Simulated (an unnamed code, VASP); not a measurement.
# Sn16HO32 (start site: H_i (bond centre, by O)): VASP beside the unnamed code, part 2 of 2

One calculation is typed for both programs; each brings its own data sets. How far apart do they land? The cell is taken from a series of runs on this material, whose earlier steps may have relaxed, scaled, displaced or heated it; both programs get it as it stands.

VASP 6.6.1 and the unnamed code.

So far. Step 2 (VASP: single point, LDA, pair 1): The run ends at a pressure of 6.16 GPa, with forces up to 0.98 eV/Å.

**5. The unnamed code: single point, LDA, pair 2**

Level of this step: the unnamed code beside VASP: Kohn-Sham DFT, plane waves, LDA (unnamed code).

With cell and atoms fixed, the geometry can't cause a difference; cores, projectors, grids and the points listed under the comparison can.

The cell is taken from a series of runs on this material, whose earlier steps may have relaxed, scaled, displaced or heated it; both programs get it as it stands.

input.yaml reads:

```yaml
crystal:
  checkpoint: "../qp1.relax.run"
  host: checkpoint
total_charge: 1
basis:
  ecutwfc: 420
  xc_grid: 2
hamiltonian:
  xc: lda
kpoints:
  mp_grid: { grid: [1, 1, 1], shift: [0.25, 0.25, 0.25] }
scf:
  occupations: { method: fermi_dirac, width: 0.01 }
  max_iter: 60
output:
  forces: true
  eigenvalues: true
  charged_corrections:
    epsilon: [4.54, 4.54, 4.85]
    static_epsilon: [13.38, 13.38, 10.24]
    defect_position: [0.433852, 0.441148, 0.721776]
checkpoint:
  write: "../qp1.lda.run"
  compress: false
  write_wavefunctions: false
  write_every: 100000
```

The run is started by

```sh
$ dft run input.yaml --threads 4 --pin off --max-ram 6594MiB --backend cpu --events-out ev --progress --plain --runs-dir out
```

Numbers of over 12 decimals in the logs are rounded to 6 here.

Log:

```text
[...]
Crystal: 49 atoms, lattice volume = 580.091 Å³
Basis set: ecut = 420 eV, 11337 PW (Γ), exchange–correlation on 160×160×90 points (8 copies of the dense FFT grid, shifted against one another)
Bands: 257, of which v1, the nominal top of the filled ones, is band 208 counted from 1 (207 counted from 0)
Symmetry: 1 space group operations
[...]
k-points: 1
[...]
atom  47  O     -0.04576661    -0.04692335     0.01388769
  atom  48  O     -0.04379876    -0.05377173    -0.00648904
  atom  49  H     -0.51981353     0.63068362     0.00001013
  max |Σ_I F_I| component: 1.88e-5 eV/Å
--- Charged-cell corrections in eV (Makov–Payne, q = +1.000 e, ε = [4.540, 4.540, 4.850] of the electrons, [13.380, 13.380, 10.240] with the ions) ---
[...]
--- Band table (eV) ---
  k-point 0: bands = [... 204 lower, 8.3692, 8.4034, 8.4386, 8.8377, 10.7158, 13.0401, 13.4806, 13.4856, ... 29 higher]
[key lines of the parts left out:]
SCF converged after 8 iterations
Free energy (F): -111868.987586 eV
Fermi energy:    9.776771 eV
```

It took 18 s on 4 threads of Arm Neoverse N1, shared host; peak memory 1.1 GiB.

**6. VASP: single point, LDA, pair 2**

The same cell, functional (in two slightly different forms), mesh and smearing now go to VASP, with its own data sets.

INCAR reads:

```
SYSTEM = Sn16HO32
PREC = Accurate
ENCUT = 520
EDIFF = 1E-06
NELM = 120
ISMEAR = -1
SIGMA = 0.01
LREAL = Auto
ALGO = Normal
GGA = PW92
NELECT = 416
NBANDS = 248
LORBIT = 11
LWAVE = .FALSE.
LCHARG = .FALSE.
ISIF = 2
ISYM = 0
LASPH = .TRUE.
GGA_COMPAT = .FALSE.
EFERMI = MIDGAP
NCORE = 2
```

POSCAR reads:

```
Sn16HO32
1.0
    0.0000000000      9.5211434572      6.4012401533
    9.5179364018      0.0000000000      6.4012401533
    4.7589682009      4.7605717286      0.0000000000
Sn O H
16 32 1
Direct
    0.1213268246      0.1223173863      0.2520360394
    0.3663191664      0.3683994440      0.7554469199
    0.9958438043      0.0009744639      0.9985781438
    0.2450690605      0.2502645227      0.4981004451
    0.1202891488      0.6267962349      0.2500699793
    0.3699559543      0.8764650704      0.7507176193
    0.9975222980      0.4995181640      0.0003987096
    0.2470131255      0.7496938985      0.5009550126
    0.6200046918      0.1256380892      0.2504986334
    0.8711332168      0.3767541837      0.7482006653
    0.4972029710      0.9991932203      0.0010714319
    0.7504160345      0.2463067248      0.4935601573
    0.6283402959      0.6304245468      0.2314158151
    0.8744365192      0.8754250003      0.7457631138
    0.4929802454      0.5038043336      0.0228031405
    0.7465363270      0.7517296707      0.4951479167
    0.9938025470      0.5029234247      0.3061298363
    0.2415668635      0.2494477218      0.8077366697
    0.2174547134      0.0290050280      0.7518399358
    0.4676033360      0.2812822750      0.2577368021
    0.0228603191      0.2229261490      0.7425757443
    0.2750190398      0.4732835461      0.2443050079
    0.2487773812      0.2466650806      0.1934542298
    0.4982451511      0.9978684652      0.6955748592
    0.9949062425      0.0018700061      0.3041378422
    0.2456550535      0.7510905787      0.8065384261
    0.2221427970      0.5265324763      0.7582873607
    0.4701989465      0.7745795532      0.2622390621
    0.0258839599      0.7207484582      0.7466141914
    0.2759797732      0.9708195800      0.2464708785
    0.2496808179      0.7470769765      0.1952872448
    0.5173121754      0.4794342695      0.7054488410
    0.4930534448      0.5036972077      0.3213248340
    0.7337843441      0.2629576744      0.8010795049
    0.7190272541      0.0269671089      0.7546425007
    0.9697432699      0.2777124810      0.2532034106
    0.5254262706      0.2229330259      0.7437579687
    0.7737822173      0.4713268679      0.2470200993
    0.7486058959      0.2481664426      0.1903940644
    0.9982726909      0.9984644825      0.6929914518
    0.4938471162      0.0029728447      0.3060633072
    0.7473136454      0.7551343815      0.7962890841
    0.7154926825      0.5291936348      0.7619143815
    0.9677853490      0.7793503509      0.2511709736
    0.5235104069      0.7217735769      0.7473035955
    0.7738657003      0.9739345808      0.2405887217
    0.7500839007      0.7479935487      0.1907949584
    0.9988777196      0.4984943640      0.6942941324
    0.5902992469      0.4064474888      0.7214509028
```

KPOINTS reads:

```
Points of the shifted mesh
1
Reciprocal
 0.2500000000  0.2500000000  0.2500000000 1
```

The projector-augmented-wave data sets are Sn_d, O and H (LDA family, release 64).

The run is started by

```sh
$ mpirun -np 8 vasp_std
```

Log:

```text
[banner, memory and clock lines left out]
running    8 mpi-ranks, on    1 nodes
[...]
[... a notice as in an earlier step ...]

 LDA part: xc-table for (Slater(with rela. corr.)+PW92), standard interpolation
 POSCAR, INCAR and KPOINTS ok, starting setup
[...]
entering main loop
       N       E                     dE             d eps       ncg     rms          rms(c)
DAV:   1     0.896053156354E+04    0.89605E+04   -0.15743E+05   496   0.268E+03
DAV:   2     0.189625945058E+04   -0.70643E+04   -0.67366E+04   496   0.848E+02
DAV:   3    -0.114223510926E+03   -0.20105E+04   -0.18768E+04   512   0.341E+02
DAV:   4    -0.384307640753E+03   -0.27008E+03   -0.26372E+03   584   0.132E+02
DAV:   5    -0.397083051388E+03   -0.12775E+02   -0.12565E+02   576   0.290E+01BRMIX: very serious problems
 the old and the new charge density differ
 old charge density:   417.00000 new  416.00000
    0.433E+01
DAV:   6    -0.349234391724E+03    0.47849E+02   -0.16967E+02   768   0.703E+01    0.162E+01
DAV:   7    -0.349946016382E+03   -0.71162E+00   -0.20794E+01   552   0.959E+00    0.938E+00
DAV:   8    -0.349403925039E+03    0.54209E+00   -0.31924E+00   672   0.678E+00    0.245E+00
DAV:   9    -0.349228137640E+03    0.17579E+00   -0.92328E-01   704   0.495E+00    0.464E-01
[...]
DAV:  14    -0.349231969780E+03   -0.11572E-05   -0.52977E-05   648   0.339E-02    0.123E-02
DAV:  15    -0.349231968181E+03    0.15992E-05   -0.19800E-05   656   0.211E-02    0.457E-03
DAV:  16    -0.349231968361E+03   -0.18053E-06   -0.38872E-06   392   0.950E-03
   1 F= -.34923197E+03 E0= -.34923197E+03  d E =0.000000E+00
```

OUTCAR, selected parts (step 6):

```text
  Total      -19.7045828    -23.6649040    -19.1603947      2.9333643      0.0001536     -0.0037105
  in kB      -54.4229148    -65.3610923    -52.9198988      8.1017820      0.0004242     -0.0102481
  external PRESSURE =     -57.5679686 kB  Pullay stress =       0.0000000 kB

 POSITION                                       TOTAL-FORCE (eV/Angst)
 -----------------------------------------------------------------------------------
      2.36364      2.35501      1.55963        -0.006620     -0.000875      0.006490
      7.10155      7.08414      4.70311         0.027677     -0.012704      0.044971
      4.76148     14.23537      6.38087        -0.001551      0.006167     -0.004831
      4.75245      4.70458      3.17075         0.009885     -0.001134      0.004249
      7.15588      2.33577      4.78227        -0.003346      0.008611      0.008387
     11.91478      7.09625      7.97864        -0.007118      0.013354     -0.006438
      4.75628      9.49945      9.58292        -0.009042      0.006364      0.017648
      9.51957      4.73668      6.38016        -0.008884      0.001585      0.001990
      2.38793      7.09567      4.77304         0.003429      0.019548     -0.021121
      7.14659     11.85605      7.98803         0.005478      0.018763      0.018993
      9.51536      4.73904      9.57879        -0.010927      0.006774     -0.014049
      4.69317      9.49445      6.38026        -0.030029     -0.003030      0.001924
      7.10164      7.08419      8.05766         0.026944     -0.015153     -0.041797
     11.88130     11.87589     11.20128        -0.004825     -0.002340     -0.009512
[...]
-----------------------------------------------------------------------------------
    total drift:                                0.012670     -0.007956      0.005306

  FREE ENERGIE OF THE ION-ELECTRON SYSTEM (eV)
  ---------------------------------------------------
  free  energy   TOTEN  =      -349.2319683615 eV

  energy  without entropy=     -349.2319683615  energy(sigma->0) =     -349.23196836

[... 2 parts as in an earlier step ...]

[... 1 further part left out ...]
[key lines of the parts left out:]
E-fermi :   6.5342
```

The run ends at a pressure of -5.76 GPa, with forces up to 0.98 eV/Å.

**7. Comparison**

Compared:

| quantity | unnamed code | VASP | difference |
| --- | --- | --- | --- |
| gap on the k mesh (eV) | 1.878 | 1.905 | -0.027 |

Forces on 8 of the 49 atoms, those with the largest forces and the largest differences (eV/Å; atoms numbered as in POSCAR):

| atom | unnamed code x, y, z | VASP x, y, z |
| --- | --- | --- |
| O19 | 0.064, -0.066, 0.002 | 0.051, -0.050, 0.004 |
| O27 | 0.066, -0.069, -0.013 | 0.061, -0.059, -0.011 |
| O28 | 0.066, -0.070, 0.012 | 0.063, -0.062, 0.007 |
| O32 | 0.383, -0.556, -0.001 | 0.452, -0.654, 0.000 |
| O34 | 0.105, -0.063, 0.001 | 0.106, -0.086, 0.003 |
| O38 | -0.044, 0.076, -0.017 | -0.033, 0.070, -0.032 |
| O42 | 0.040, 0.050, 0.002 | 0.024, 0.028, 0.014 |
| H49 | -0.520, 0.631, 0.000 | -0.621, 0.758, 0.000 |

The forces differ by 20 meV/Å r.m.s., which is 18.0 % of the r.m.s. force of 0.109 eV/Å (both taken over all components). A gap on the mesh is an upper bound, since the band edges may lie between its points. The cell carries a charge of +1 e against a uniform background, so its pressure also hangs on how the neutralising background is counted, and in a defect's cell a gap may be the spacing between its levels.

**8. The unnamed code: single point, PBEsol**

With cell and atoms fixed, the geometry can't cause a difference; cores, projectors, grids and the points listed under the comparison can.

The cell is taken from a series of runs on this material, whose earlier steps may have relaxed, scaled, displaced or heated it; both programs get it as it stands.

input.yaml, the sections that differ from step 5:

```yaml
crystal:
  checkpoint: "../qm1.relax.run"
  host: checkpoint
total_charge: -1
hamiltonian:
  xc: pbesol
checkpoint:
  write: "../qm1.pbesol.run"
  compress: false
  write_wavefunctions: false
  write_every: 100000
# basis, kpoints, scf, output: as in step 5
```

The run is started by

```sh
$ dft run input.yaml --threads 4 --pin off --max-ram 6594MiB --backend cpu --events-out ev --progress --plain --runs-dir out
```

Log:

```text
[...]
Crystal: 49 atoms, lattice volume = 580.091 Å³
Basis set: ecut = 420 eV, 11337 PW (Γ), exchange–correlation on 160×160×90 points (8 copies of the dense FFT grid, shifted against one another)
Bands: 258, of which v1, the nominal top of the filled ones, is band 209 counted from 1 (208 counted from 0)
Symmetry: 1 space group operations
[...]
k-points: 1
[...]
atom   8  O      0.00675414    -0.02540437    -0.00993158
[...]
atom  46  O     -0.02278597     0.02643754    -0.00420709
  atom  47  O     -0.00355173    -0.01226195     0.00674459
  atom  48  O     -0.00532917    -0.01404830     0.00520747
  atom  49  H      0.54196898    -0.45080163    -0.00011702
  max |Σ_I F_I| component: 4.79e-6 eV/Å
[...]
--- Band table (eV) ---
  k-point 0: bands = [... 205 lower, 8.6693, 8.7111, 9.0947, 11.0244, 13.4173, 13.8174, 13.8256, 13.9113, ... 29 higher]
[key lines of the parts left out:]
SCF converged after 10 iterations
Free energy (F): -113148.842355 eV
Fermi energy:    12.220827 eV
```

Run time: 20 s. Hardware: 4 threads of Arm Neoverse N1, shared host; peak memory 1.1 GiB.

**9. VASP: single point, PBEsol**

The same cell, functional, mesh and smearing now go to VASP, with its own data sets.

Edit INCAR of step 6 so:

```diff
@@ -9,4 +9,4 @@
 ALGO = Normal
-GGA = PW92
-NELECT = 416
+GGA = PS
+NELECT = 418
 NBANDS = 248
```

POSCAR reads:

```
Sn16HO32
1.0
    0.0000000000      9.5211434572      6.4012401533
    9.5179364018      0.0000000000      6.4012401533
    4.7589682009      4.7605717286      0.0000000000
Sn O H
16 32 1
Direct
    0.1231107884      0.1210118181      0.2510578738
    0.3690158007      0.3660680389      0.7545445109
    0.0019820299      0.9954755202      0.9974081465
    0.2512637305      0.2445204463      0.4970668541
    0.1267263440      0.6194031971      0.2492145886
    0.3780261290      0.8706854310      0.7466343465
    0.9998704598      0.4970223845      0.9996689383
    0.2471311607      0.7502384510      0.4921548548
    0.6277363792      0.1200509693      0.2483456468
    0.8773750429      0.3697017259      0.7490708470
    0.5003828647      0.9975091239      0.9986637634
    0.7506805016      0.2467274668      0.4993370648
    0.6313264030      0.6283952561      0.2299090136
    0.8763881648      0.8743062796      0.7444860042
    0.5048110785      0.4926151433      0.0213312072
    0.7529007466      0.7462024080      0.4937481909
    0.0046246462      0.4927368404      0.3038619825
    0.2511198063      0.2400118043      0.8061616056
    0.2241621807      0.0218702836      0.7402857886
    0.4745942222      0.2740552034      0.2410309161
    0.0294899610      0.2173465584      0.7522638503
    0.2814645182      0.4672032115      0.2590765894
    0.2465490307      0.2490298400      0.1936138213
    0.4986347202      0.9997122576      0.6931385282
    0.0035440663      0.9938710975      0.3020724536
    0.2652963339      0.7321147514      0.7987549374
    0.2235176386      0.5249077654      0.7410197756
    0.4724670009      0.7738713259      0.2431026144
    0.0273435948      0.7194336155      0.7548287518
    0.2779689680      0.9700362350      0.2536076474
    0.2482265837      0.7491866238      0.1895622930
    0.4789048437      0.5185107445      0.7054295849
    0.5055015617      0.4919001972      0.3194078197
    0.7529859735      0.2444482786      0.8042346030
    0.7222804373      0.0252509133      0.7434937487
    0.9721628445      0.2751264048      0.2437391422
    0.5273688826      0.2221088281      0.7580618313
    0.7752768399      0.4700385259      0.2622205714
    0.7472774070      0.2501467019      0.1943696506
    0.9986128905      0.9988027827      0.6927390203
    0.5046968382      0.9927822221      0.3037444410
    0.7573791594      0.7463098422      0.7936085881
    0.7233723281      0.5228558913      0.7434623149
    0.9755531001      0.7732926012      0.2374710865
    0.5302109896      0.7159525936      0.7615763200
    0.7801037140      0.9679718565      0.2510260963
    0.7483528623      0.7508817943      0.1899557719
    0.9977037793      0.4987960610      0.6949958982
    0.4058200883      0.5915993967      0.7218954149
```

KPOINTS is that of step 6.

The projector-augmented-wave data sets are Sn_d, O and H (PBE family, release 64).

The run is started by

```sh
$ mpirun -np 8 vasp_std
```

Log:

```text
[banner, memory and clock lines left out]
running    8 mpi-ranks, on    1 nodes
[...]
[... a notice as in an earlier step ...]

 LDA part: xc-table for (Slater+PW92), standard interpolation
 POSCAR, INCAR and KPOINTS ok, starting setup
[...]
entering main loop
       N       E                     dE             d eps       ncg     rms          rms(c)
DAV:   1     0.904396176311E+04    0.90440E+04   -0.15882E+05   496   0.270E+03
DAV:   2     0.195572325812E+04   -0.70882E+04   -0.67727E+04   496   0.852E+02
DAV:   3    -0.910631151942E+02   -0.20468E+04   -0.19523E+04   536   0.342E+02
DAV:   4    -0.344078217351E+03   -0.25302E+03   -0.24711E+03   584   0.130E+02
DAV:   5    -0.356688551689E+03   -0.12610E+02   -0.12421E+02   576   0.286E+01BRMIX: very serious problems
 the old and the new charge density differ
 old charge density:   417.00000 new  418.00000
    0.417E+01
DAV:   6    -0.312050811871E+03    0.44638E+02   -0.15843E+02   768   0.666E+01    0.157E+01
DAV:   7    -0.313051036961E+03   -0.10002E+01   -0.19652E+01   552   0.938E+00    0.927E+00
DAV:   8    -0.312787017475E+03    0.26402E+00   -0.28380E+00   688   0.680E+00    0.238E+00
DAV:   9    -0.312631772532E+03    0.15524E+00   -0.84174E-01   704   0.495E+00    0.405E-01
[...]
DAV:  13    -0.312639916150E+03   -0.25721E-04   -0.28178E-04   672   0.632E-02    0.172E-02
DAV:  14    -0.312639920407E+03   -0.42573E-05   -0.66331E-05   600   0.387E-02    0.108E-02
DAV:  15    -0.312639919852E+03    0.55483E-06   -0.97078E-06   600   0.179E-02
   1 F= -.31263992E+03 E0= -.31263992E+03  d E =0.000000E+00
```

OUTCAR, selected parts (step 9):

```text
  Total       35.7453169     40.1007708     45.6580202      3.6412463      0.0152512      0.0180370
  in kB       98.7264921    110.7560031    126.1048037     10.0569111      0.0421230      0.0498171
  external PRESSURE =     111.8624329 kB  Pullay stress =       0.0000000 kB

 POSITION                                       TOTAL-FORCE (eV/Angst)
 -----------------------------------------------------------------------------------
      2.34656      2.36733      1.56269        -0.001531     -0.010289      0.007621
      7.07507      7.10552      4.70545        -0.002556      0.021173      0.037641
     14.22151      4.76710      6.38497         0.011986      0.000511     -0.004242
      4.69286      4.75864      3.17363        -0.004628     -0.000229      0.007042
      7.08144      2.39298      4.77615         0.005472      0.007749     -0.008862
     11.84034      7.15365      7.99330         0.012707      0.006521      0.011817
      9.48802     14.27891      9.58197         0.004703     -0.010194     -0.004988
      9.48287      4.69591      6.38440         0.004521     -0.017424     -0.001207
      2.32451      7.15904      4.78677         0.008172      0.012376     -0.000185
      7.08360     11.91962      7.98284         0.013836      0.013901     -0.002846
     14.24684      9.51843      9.58837         0.008406     -0.014336      0.006304
      4.72467      9.52447      6.38465        -0.016579      0.003999     -0.002159
      7.07516      7.10545      8.06378         0.007656      0.018262     -0.033898
     11.86458     11.88840     11.20662         0.006451     -0.004290     -0.005301
[...]
-----------------------------------------------------------------------------------
    total drift:                                0.002304      0.029503     -0.005515

  FREE ENERGIE OF THE ION-ELECTRON SYSTEM (eV)
  ---------------------------------------------------
  free  energy   TOTEN  =      -312.6399198521 eV

  energy  without entropy=     -312.6399198521  energy(sigma->0) =     -312.63991985

[... 2 parts as in an earlier step ...]

[... 1 further part left out ...]
[key lines of the parts left out:]
E-fermi :   8.8754
```

The run ends at a pressure of 11.19 GPa, with forces up to 0.84 eV/Å.

**10. Differences**

What differs besides the data sets and the points named for the pairs above, as far as they apply: the unnamed code makes its cores anew for this functional, VASP keeps those of its PBE data sets. Total energies have different zeros and are not compared.

The two programs side by side:

| quantity | unnamed code | VASP | difference |
| --- | --- | --- | --- |
| gap on the k mesh (eV) | 2.393 | 2.391 | +0.002 |

Forces on 8 of the 49 atoms, those with the largest forces and the largest differences (eV/Å; atoms numbered as in POSCAR):

| atom | unnamed code x, y, z | VASP x, y, z |
| --- | --- | --- |
| Sn2 | 0.003, 0.009, 0.016 | -0.003, 0.021, 0.038 |
| O26 | -0.085, 0.075, 0.000 | -0.105, 0.076, 0.001 |
| O27 | 0.030, -0.015, 0.019 | 0.026, -0.007, 0.031 |
| O28 | 0.029, -0.014, -0.018 | 0.025, -0.006, -0.030 |
| O32 | -0.479, 0.351, 0.000 | -0.557, 0.403, 0.000 |
| O33 | 0.019, 0.033, 0.000 | 0.025, 0.043, 0.001 |
| O42 | -0.001, 0.008, 0.007 | -0.022, -0.008, 0.016 |
| H49 | 0.542, -0.451, 0.000 | 0.645, -0.534, 0.000 |

The forces differ by 16 meV/Å r.m.s., which is 17.5 % of the r.m.s. force of 0.091 eV/Å (both taken over all components). A gap on the mesh is an upper bound, since the band edges may lie between its points. The cell carries a charge of -1 e against a uniform background, so its pressure also hangs on how the neutralising background is counted, and in a defect's cell a gap may be the spacing between its levels.

**11. What came out**

```yaml
r_m_s_force_difference_single_point_lda_pair_1: 19 meV/Å
r_m_s_force_difference_single_point_lda_pair_2: 20 meV/Å
r_m_s_force_difference_single_point_pbesol: 16 meV/Å
```

In words: The r.m.s. force difference is 20 meV/Å (single point, LDA, pair 2), beyond the 12 meV/Å picked in this series as the mark of a large difference. What causes the difference of the single point, LDA, pair 1 pair stays open here. What causes the difference of the single point, LDA, pair 2 pair stays open here. What causes the difference of the single point, PBEsol pair stays open here. 3 further pairs of this series are not shown here. Such differences can come from data sets, numerical settings and the points named under the comparisons, not from the functional's error against experiment.

[Lines on the potential files, build, host, timing and source positions are cut from VASP's logs without a mark.]

[Logs are printed without paths, hosts, clocks, repeated set-up lines and the standing remarks that a program may print on its own settings, such as how far it seeks lower states.]

[Hosts, paths, dates, database ids (printed as entryN), source tags and the programs' standing remarks are cut or masked in the printed files.]

[VASP runs that did not converge can be left out without a line of their own.]
